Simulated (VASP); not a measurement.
# Cr (P6_3/mmc) in VASP: further runs, part 2 of 2

VASP 6.6.1.

## 5. Single point, PBEsol, collinear spin, ferromagnetic start

Contents of INCAR:

```
SYSTEM = Cr
ADDGRID = .FALSE.
ALGO = Normal
EDIFF = 1E-6
ENCUT = 400
GGA = PS
ISIF = 2
ISMEAR = 1
ISPIN = 2
LASPH = .TRUE.
LCHARG = .FALSE.
LMAXMIX = 4
LORBIT = 11
LREAL = .FALSE.
LWAVE = .FALSE.
MAGMOM = 3 3
NELM = 100
PREC = Accurate
SIGMA = 0.05
```

Contents of KPOINTS:

```
k-points
0
G
  15 15 8
  0 0 0
```

Contents of POSCAR:

```
Cr
1.0
    2.7140000000      0.0000000000      0.0000000000
   -1.3570000000      2.3503929459      0.0000000000
    0.0000000000      0.0000000000      4.4100000000
Cr
2
Direct
    0.6666666667      0.3333333333      0.7500000000
    0.3333333333      0.6666666667      0.2500000000
```

Potentials or basis: VASP PAW PBE potentials, release 64 (Cr_pv).

Started as:

```
cat potpaw_PBE.64/Cr_pv/POTCAR > POTCAR
mpirun -np 1 vasp_std > vasp.out
```

OUTCAR:

```text
SYSTEM = Cr
   EDIFF = 1E-6
   ENCUT = 400
   GGA = PS
   ISIF = 2
   ISMEAR = 1
   ISPIN = 2
   LASPH = .TRUE.
   LORBIT = 11
   LREAL = .FALSE.
   NELM = 100
   PREC = Accurate

 Found    135 irreducible k-points:

 Following reciprocal coordinates:
            Coordinates               Weight
  0.000000  0.000000  0.000000      1.000000
  0.066667 -0.000000  0.000000      6.000000
  0.133333  0.000000  0.000000      6.000000
  0.200000 -0.000000  0.000000      6.000000
  0.266667  0.000000  0.000000      6.000000
  0.333333  0.000000  0.000000      6.000000
   k-points           NKPTS =    135   k-points in BZ     NKDIM =    135   number of bands    NBANDS=     19
   number of dos      NEDOS =    301   number of ions     NIONS =      2
   total plane-waves  NPLWV =   9720
   dimension x,y,z NGX =    18 NGY =   18 NGZ =   30
   dimension x,y,z NGXF=    36 NGYF=   36 NGZF=   60
   ions per type =               2
   NGX,Y,Z   is equivalent  to a cutoff of  11.03, 11.03, 11.31 a.u.
   NGXF,Y,Z  is equivalent  to a cutoff of  22.05, 22.05, 22.62 a.u.
 SYSTEM =  Cr
   PREC   = accura    normal or accurate (medium, high low for compatibility)
   ISTART =      0    job   : 0-new  1-cont  2-samecut
   ICHARG =      2    charge: 1-file 2-atom 10-const
   ISPIN  =      2    spin polarized calculation?
   LNONCOLLINEAR =      F non collinear calculations
   LSORBIT =      F    spin-orbit coupling
   LASPH  =      T    aspherical Exc in radial PAW
   ENCUT  =  400.0 eV  29.40 Ry    5.42 a.u.   4.43  4.43  7.19*2*pi/ulx,y,z
   NELM   =    100;   NELMIN=  2; NELMDL= -5     # of ELM steps
   EDIFF  = 0.1E-05   stopping-criterion for ELM
   LREAL  =      F    real-space projection
   EDIFFG = 0.1E-04   stopping-criterion for IOM
   NSW    =      0    number of steps for IOM
   IBRION =     -1    ionic relax: 0-MD 1-quasi-New 2-CG
   NFREE  =      0    steps in history (QN), initial steepest desc. (CG)
   ISIF   =      2    stress and relaxation
   ISYM   =      2    0-nonsym 1-usesym 2-fastsym
   POTIM  = 0.5000    time-step for ionic-motion
   TEBEG  =    0.0;   TEEND  =   0.0 temperature during run
   PSTRESS=    0.0 pullay stress
   NELECT =      24.0000    total number of electrons
   NUPDOWN=      -1.0000    fix difference up-down
   EMIN   =  10.00;   EMAX   =-10.00  energy-range for DOS
   EFERMI =   0.00;   METHOD = LEGACY
   ISMEAR =     1;   SIGMA  =   0.05  broadening in eV -4-tet -1-fermi 0-gaus
   EFERMI_NEDOS =   21; number of points for ismear=-14 and -15
   IALGO  =     38    algorithm
   IMIX   =      4    mixing-type and parameters
     AMIX     =   0.40;   BMIX     =  1.00
     AMIX_MAG =   1.60;   BMIX_MAG =  1.00
  volume/ion in A,a.u.               =      14.07        94.92
  Fermi-wavevector in a.u.,A,eV,Ry     =   1.552681  2.934142 32.801180  2.410819
  Thomas-Fermi vector in A             =   2.657021
   LORBIT       =     11    0 simple, 1 ext, 2 COOP (PROOUT), +10 PAW based schemes
   GGA     = PS    functional components
   LHFCALC =     F    Hartree Fock is set to
   AEXX    =    0.0000 exact exchange contribution
   IVDW    =     0    specifies the selected vdW correction
   LEPSILON=     F    determine dielectric tensor
   LRPA    =     F    only Hartree local field effects (RPA)
 spin polarized calculation
 Methfessel and Paxton  Order N= 1 SIGMA  =   0.05
  energy-cutoff  :      400.00
  volume of cell :       28.13
 maximum number of plane-waves:       537
 NGX is ok and might be reduce to    18
   NGX =  9   NGY =  9   NGZ = 15

 number of electron      24.0000004 magnetization       1.7578628

 Free energy of the ion-electron system (eV)
  ---------------------------------------------------
  ext. energy  EPLUGINS =         0.00000000
  ---------------------------------------------------
  free energy    TOTEN  =       -18.90053686 eV

  energy without entropy =      -18.90061579  energy(sigma->0) =      -18.90056317

 E-fermi :   8.1303     XC(G=0): -12.6933

 val. band max:        8.1284220335   @ k =   0.4000   0.2000   0.2500
 cond. band min:       8.1347009273   @ k =   0.0667  -0.0000   0.5000
 fundamental gap:      0.0062788937
 Fermi energy:         8.1302569779

 spin component 1

 k-point     1 :       0.0000    0.0000    0.0000
  band No.  band energies     occupation
      1     -35.1611      1.00000
      2     -34.8254      1.00000
      3     -34.8254      1.00000
      4     -34.7583      1.00000
      5     -34.7583      1.00000
      6     -34.6709      1.00000
[... 11 lines left out ...]
     18       9.5314      0.00000
     19      14.9737      0.00000

 k-point     2 :       0.0667   -0.0000    0.0000
  band No.  band energies     occupation
      1     -35.1540      1.00000
      2     -34.8406      1.00000
      3     -34.8303      1.00000
      4     -34.7745      1.00000
      5     -34.7607      1.00000
      6     -34.6735      1.00000
[... 11 lines left out ...]
     18      10.1629      0.00000
     19      14.9741      0.00000

 k-point     3 :       0.1333    0.0000    0.0000
  band No.  band energies     occupation
      1     -35.1334      1.00000
      2     -34.8843      1.00000
      3     -34.8439      1.00000
      4     -34.8198      1.00000
      5     -34.7678      1.00000
      6     -34.6815      1.00000
[... 38 lines left out ...]
      1     -35.0614      1.00000
      2     -35.0256      1.00000
      3     -34.9586      1.00000
      4     -34.8857      1.00000
      5     -34.7919      1.00000
      6     -34.7138      1.00000
[... 11 lines left out ...]
     18      13.6370      0.00000
     19      14.9855      0.00000

 k-point     6 :       0.3333    0.0000    0.0000
  band No.  band energies     occupation
      1     -35.0987      1.00000
      2     -35.0276      1.00000
      3     -35.0175      1.00000
      4     -34.9065      1.00000
      5     -34.8046      1.00000
      6     -34.7378      1.00000
[... 11 lines left out ...]
     18      14.9373      0.00000
     19      14.9904      0.00000

 [... further k-points ...]

 spin component 2

 k-point     1 :       0.0000    0.0000    0.0000
  band No.  band energies     occupation
      1     -34.4207      1.00000
      2     -33.9866      1.00000
      3     -33.9866      1.00000
      4     -33.9206      1.00000
      5     -33.9183      1.00000
      6     -33.9183      1.00000
[... 11 lines left out ...]
     18      10.3498      0.00000
     19      15.9336      0.00000

 k-point     2 :       0.0667   -0.0000    0.0000
  band No.  band energies     occupation
      1     -34.4134      1.00000
      2     -34.0022      1.00000
      3     -33.9916      1.00000
      4     -33.9349      1.00000
      5     -33.9233      1.00000
      6     -33.9208      1.00000
[... 11 lines left out ...]
     18      10.8586      0.00000
     19      15.9334      0.00000

 k-point     3 :       0.1333    0.0000    0.0000
  band No.  band energies     occupation
      1     -34.3924      1.00000
      2     -34.0468      1.00000
      3     -34.0055      1.00000
      4     -33.9813      1.00000
      5     -33.9314      1.00000
      6     -33.9280      1.00000
[... 38 lines left out ...]
      1     -34.3188      1.00000
      2     -34.1916      1.00000
      3     -34.1231      1.00000
      4     -34.0482      1.00000
      5     -33.9643      1.00000
      6     -33.9525      1.00000
[... 11 lines left out ...]
     18      14.1883      0.00000
     19      15.9994      0.00000

 k-point     6 :       0.3333    0.0000    0.0000
  band No.  band energies     occupation
      1     -34.2739      1.00000
      2     -34.2664      1.00000
      3     -34.1936      1.00000
      4     -34.0694      1.00000
      5     -33.9887      1.00000
      6     -33.9654      1.00000
[... 11 lines left out ...]
     18      15.4601      0.00000
     19      15.8958      0.00000

 [... further k-points ...]

------------------------ aborting loop because EDIFF is reached ----------------------------------------

  FORCE on cell =-STRESS in cart. coord.  units (eV):
  Direction    XX          YY          ZZ          XY          YZ          ZX
  --------------------------------------------------------------------------------------
  -------------------------------------------------------------------------------------
  Total       -6.0913245     -6.0913245     -5.3318450      0.0000000      0.0000000      0.0000000
  in kB     -346.9232537   -346.9232537   -303.6681134      0.0000000      0.0000000      0.0000000
  external PRESSURE =    -332.5048736 kB  Pullay stress =       0.0000000 kB

 VOLUME and BASIS-vectors are now :
 -----------------------------------------------------------------------------
  energy-cutoff  :      400.00
  volume of cell :       28.13
      direct lattice vectors                 reciprocal lattice vectors
     2.714000000  0.000000000  0.000000000     0.368459838  0.212730387  0.000000000
    -1.357000000  2.350392946  0.000000000     0.000000000  0.425460773  0.000000000
     0.000000000  0.000000000  4.410000000     0.000000000  0.000000000  0.226757370

 POSITION                                       TOTAL-FORCE (eV/Angst)
 -----------------------------------------------------------------------------------
      1.35700      0.78346      3.30750         0.000000      0.000000      0.000000
     -0.00000      1.56693      1.10250        -0.000000     -0.000000      0.000000
 -----------------------------------------------------------------------------------
    total drift:                               -0.000000      0.000000     -0.000000

  FREE ENERGIE OF THE ION-ELECTRON SYSTEM (eV)
  ---------------------------------------------------
  free  energy   TOTEN  =       -18.9005368614 eV

  energy  without entropy=      -18.9006157900  energy(sigma->0) =      -18.90056317

 total charge

# of ion       s       p       d       tot
------------------------------------------
    1        0.376   6.283   4.053  10.712
    2        0.376   6.283   4.053  10.712
--------------------------------------------------
tot          0.751  12.565   8.107  21.424

 magnetization (x)

# of ion       s       p       d       tot
------------------------------------------
    1        0.001   0.023   0.789   0.813
    2        0.001   0.023   0.789   0.813
--------------------------------------------------
tot          0.002   0.046   1.579   1.627
```

OSZICAR:

```text
N       E                     dE             d eps       ncg     rms          rms(c)
DAV:   1     0.211569379432E+03    0.21157E+03   -0.12793E+04 10340   0.129E+03
DAV:   2    -0.142474363220E+02   -0.22582E+03   -0.22090E+03 10447   0.394E+02
DAV:   3    -0.212223882506E+02   -0.69750E+01   -0.68364E+01 10829   0.829E+01
DAV:   4    -0.213184521262E+02   -0.96064E-01   -0.96004E-01 13084   0.890E+00
DAV:   5    -0.213203550802E+02   -0.19030E-02   -0.19016E-02 11637   0.120E+00    0.194E+01
DAV:   6    -0.186932081081E+02    0.26271E+01   -0.17183E+01 10590   0.448E+01    0.544E+00
DAV:   7    -0.188920236881E+02   -0.19882E+00   -0.68935E-01 11160   0.757E+00    0.284E+00
DAV:   8    -0.189032146449E+02   -0.11191E-01   -0.27483E-02 12636   0.126E+00    0.103E+00
DAV:   9    -0.188987614584E+02    0.44532E-02   -0.95562E-03 11650   0.785E-01    0.357E-01
DAV:  10    -0.189000401587E+02   -0.12787E-02   -0.38340E-03 11184   0.385E-01    0.185E-01
DAV:  11    -0.189003535512E+02   -0.31339E-03   -0.36395E-04 13570   0.164E-01    0.102E-01
DAV:  12    -0.189005205339E+02   -0.16698E-03   -0.13116E-04 13497   0.863E-02    0.378E-02
DAV:  13    -0.189005364772E+02   -0.15943E-04   -0.23716E-05 11317   0.391E-02    0.131E-02
DAV:  14    -0.189005368614E+02   -0.38419E-06   -0.45105E-06 11341   0.163E-02
   1 F= -.18900537E+02 E0= -.18900563E+02  d E =0.789286E-04  mag=     1.7579
```

Wall time 89 s (1 thread of Intel Xeon Platinum 8488C (Sapphire Rapids), shared host); peak memory 0.18 GiB.

The run converged, but some of its settings lie outside the range that counts as converged, so its numbers aren't taken as properties of the crystal.

What came out:

| Quantity | Value |
| --- | --- |
| Free energy | -18.9005 eV |
| Pressure | -33.3 GPa |
| Band gap on the k mesh | none (metal or under the smearing width) |
| Net moment | 1.76 μB per cell |
| Site moments | Cr +0.81 μB |
| Valence electrons inside the program's atomic spheres | Cr 10.71 |

Caveat: the pressure on the cell as given is tens of GPa; the PAW data sets were made with another functional, which shifts forces and pressure a little.

## 6. Single point, PBEsol, collinear spin, ferromagnetic start

Edit INCAR of step 5 so:

```diff
@@ -18,2 +18,2 @@
 PREC = Accurate
-SIGMA = 0.05
+SIGMA = 0.02
```

KPOINTS is that of step 5.

POSCAR is that of step 5.

Potentials or basis: VASP PAW PBE potentials, release 64 (Cr_pv).

Started as:

```
cat potpaw_PBE.64/Cr_pv/POTCAR > POTCAR
mpirun -np 1 vasp_std > vasp.out
```

Run time: 79 s. Hardware: 1 thread of Intel Xeon Platinum 8488C (Sapphire Rapids), shared host; peak memory 0.18 GiB.

These settings aren't checked as converged: the numbers below hold their error.

Results:

```yaml
Free_energy: -18.9006 eV
Pressure: -33.3 GPa
Band_gap_on_the_k_mesh: none (metal or under the smearing width)
Net_moment: 1.74 μB per cell
Site_moments: Cr +0.80 μB
Valence_electrons_inside_the_program's_atomic_spheres: Cr 10.71
```

Caveat: the pressure on the cell as given is tens of GPa; the PAW data sets were made with another functional, which shifts forces and pressure a little.
